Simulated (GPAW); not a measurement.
WO3:

```xyz
4
Lattice="3.8062 0.0000 0.0000 0.0000 3.8062 0.0000 0.0000 0.0000 3.8062" Properties=species:S:1:pos:R:3 pbc="T T T"
W     0.0000    0.0000    0.0000
O     1.9031    0.0000    0.0000
O     0.0000    1.9031    0.0000
O     0.0000    0.0000    1.9031
```

The cell comes from a database or a generator and needn't be the stable form of this composition.

Program: GPAW 26.7.0. Alike in all runs: no spin polarisation; cell as given. Hardware: 1 thread of Intel(R) Xeon(R) 6975P-C (Granite Rapids) (shared host).

Question: Order these runs on this cell by their wall time, lowest first.
A. task dielectric tensor; level LDA; potentials or basis the program's PAW data sets (release 1.2.1) made for this functional, pw; k mesh 6 × 6 × 6; cutoff (eV) 600; smearing fermi-dirac 0.001 eV; response ecut 80 eV; response k mesh 16 × 16 × 16; response bands 56
B. task single point; level PBEsol; potentials or basis PAW data sets generated in the run's folder for this functional, pw; k mesh 7 × 7 × 7; cutoff (eV) 800; smearing fermi-dirac 0.05 eV
C. task band structure; level LDA; potentials or basis the program's PAW data sets (release 1.2.1) made for this functional, pw; k mesh 7 × 7 × 7; cutoff (eV) 800; smearing fermi-dirac 0.05 eV; band path GXMGRX,MR; band points 100

Answer: B (17 s), C (54 s), A (370 s).

Caveats: the long-wavelength limit can be off by several per cent where d states take part (some runs).
